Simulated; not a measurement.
Take a crystal in which Hg has been replaced by Mg on all its sites, with the cell rescaled by a rough guess (in some cases also distorted within its space group) and nothing relaxed:

```xyz
4
Lattice="0.0000 3.7700 3.7700 3.7700 0.0000 3.7700 3.7700 3.7700 0.0000" Properties=species:S:1:pos:R:3 pbc="T T T"
Cd    0.0000    0.0000    0.0000
Mg    1.8850    1.8850    1.8850
Mg    5.6551    5.6551    5.6551
Mg    3.7700    3.7700    3.7700
```

The calculation used DFT PBEsol, scalar-relativistic, plane waves, PAW.

Cutoff 420 eV; k points 10×10×10 on the computed 4-atom cell (Γ-centred); Gaussian smearing, width 0.10 eV; no spin polarisation.

Task: What pressure does the cell carry?

Result: The pressure is -5.8 GPa (positive in compression), so the cell would contract.

Task: Is it a metal on this mesh?

Result: Yes, a band crosses the Fermi level.

Task: What is its energy against the elements in their standard states?

Result: +0.083 eV/atom at this unrelaxed geometry, with the elements in the same functional.

Timing: 3 timed runs behind this (inputs of 2 to 4 atoms) took 0.89 to 13 s of wall time each, on 1 to 4 threads (processor not recorded). Of these: PBEsol single point, 13 s on one thread. The program was a development build.
